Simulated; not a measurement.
# Does relaxation matter for the field gradients of KTh6F25?

Start: an entry of the Crystallography Open Database (COD), taken as it stands.

```
CELL_PARAMETERS angstrom
4.15650 2.39976 8.42067
-4.15650 2.39976 8.42067
0.00000 -4.79951 8.42067
ATOMIC_POSITIONS crystal
K 0.00000 0.00000 0.00000
Th 0.59135 0.09135 0.59135
Th 0.59135 0.59135 0.09135
Th 0.09135 0.59135 0.59135
Th 0.40865 0.90865 0.40865
Th 0.90865 0.40865 0.40865
Th 0.40865 0.40865 0.90865
F 0.44900 0.44900 0.44900
F 0.55100 0.55100 0.55100
F 0.13000 0.55100 0.13000
F 0.13000 0.13000 0.55100
F 0.55100 0.13000 0.13000
F 0.87000 0.44900 0.87000
F 0.44900 0.87000 0.87000
F 0.87000 0.87000 0.44900
F 0.50000 0.50000 0.00000
F 0.00000 0.50000 0.50000
F 0.50000 0.00000 0.50000
F 0.82300 0.17700 0.50000
F 0.50000 0.82300 0.17700
F 0.17700 0.50000 0.82300
F 0.17700 0.82300 0.50000
F 0.50000 0.17700 0.82300
F 0.82300 0.50000 0.17700
F 0.74470 0.32170 0.74470
F 0.74470 0.74470 0.32170
F 0.32170 0.74470 0.74470
F 0.25530 0.67830 0.25530
F 0.67830 0.25530 0.25530
F 0.25530 0.25530 0.67830
F 0.20800 0.20800 0.20800
F 0.79200 0.79200 0.79200
```

Sites (sets of like atoms) are named by element and the number of their first atom in this list.

The numbers come from a DFT calculation (PBE, plane waves and PAW, scalar-relativistic, 420 eV cutoff, Γ-centred 4×4×4 k-points, Fermi–Dirac smearing 0.02 eV).

The largest force at the start is 0.48 eV/Å. Relaxing the ions at fixed cell moves them by 0.085 Å at most (atom 30, F) and 0.042 Å rms.

```json
{"site": "K", "atom": "1", "moved (Å)": "0.000", "first shell before": "12 F at 3.19–3.20 Å", "first shell after": "12 F at 3.15–3.19 Å", "V_zz before (10²¹ V/m²)": "0.73", "η before": "0.00"}
{"site": "Th", "atom": "2", "moved (Å)": "0.007", "first shell before": "9 F at 2.31–2.55 Å", "first shell after": "9 F at 2.31–2.53 Å", "V_zz before (10²¹ V/m²)": "22.4", "η before": "0.05"}
{"site": "F8", "atom": "8", "moved (Å)": "0.031", "first shell before": "3 Th at 2.48 Å", "first shell after": "3 Th at 2.49 Å", "V_zz before (10²¹ V/m²)": "-4.39", "η before": "0.00"}
{"site": "F10", "atom": "10", "moved (Å)": "0.036", "first shell before": "2 Th at 2.35 Å, angle 125°", "first shell after": "2 Th at 2.35 Å, angle 124°", "V_zz before (10²¹ V/m²)": "3.57", "η before": "0.42"}
{"site": "F16", "atom": "16", "moved (Å)": "0.000", "first shell before": "2 Th at 2.31 Å, angle 180°", "first shell after": "2 Th at 2.31 Å, angle 180°", "V_zz before (10²¹ V/m²)": "6.25", "η before": "0.31"}
{"site": "F19", "atom": "19", "moved (Å)": "0.016", "first shell before": "2 Th at 2.33 Å, angle 150°", "first shell after": "2 Th at 2.33 Å, angle 149°", "V_zz before (10²¹ V/m²)": "5.12", "η before": "0.33"}
{"site": "F25", "atom": "25", "moved (Å)": "0.085", "first shell before": "2 Th at 2.35 Å, angle 124°", "first shell after": "2 Th at 2.37 Å, angle 123°", "V_zz before (10²¹ V/m²)": "4.06", "η before": "0.16"}
{"site": "F31", "atom": "31", "moved (Å)": "0.039", "first shell before": "3 Th at 2.55 Å", "first shell after": "3 Th at 2.53 Å", "V_zz before (10²¹ V/m²)": "-3.27", "η before": "0.00"}
```

Question: What are V_zz and η after the relaxation?

Answer: 

| site | atom | V_zz after | η after | change of V_zz |
| --- | --- | --- | --- | --- |
| K | 1 | 0.58 | 0.00 | -0.15 |
| Th | 2 | 26.0 | 0.32 | +3.58 |
| F8 | 8 | -4.05 | 0.00 | +0.34 |
| F10 | 10 | 3.61 | 0.36 | +0.04 |
| F16 | 16 | 6.07 | 0.39 | -0.18 |
| F19 | 19 | 5.24 | 0.36 | +0.12 |
| F25 | 25 | 3.89 | 0.34 | -0.17 |
| F31 | 31 | -3.29 | 0.00 | -0.02 |

The largest change of V_zz is on Th, from 22.4 to 26.0. In per cent, |V_zz| changes by -20 on K, +16 on Th, -8 to +2 on F (all sites that start above 0.5). Where |V_zz| stays above 0.1, η moves most on Th, from 0.05 to 0.32.

Spin–orbit coupling is left out, which shifts gradients on Th by tens of per cent.

Run times: of two timed runs behind this (inputs of 32 atoms), the shorter took 62 s of wall time and the longer 2.9 min, on one thread of Intel Xeon 6975P-C (Granite Rapids). Launch command: `dft run input.yaml --threads 1 --pin off --max-ram 3072MiB --backend cpu --events-out ev --progress --plain --runs-dir out`. The hosts were shared, so the times are rough. The program was a development build.
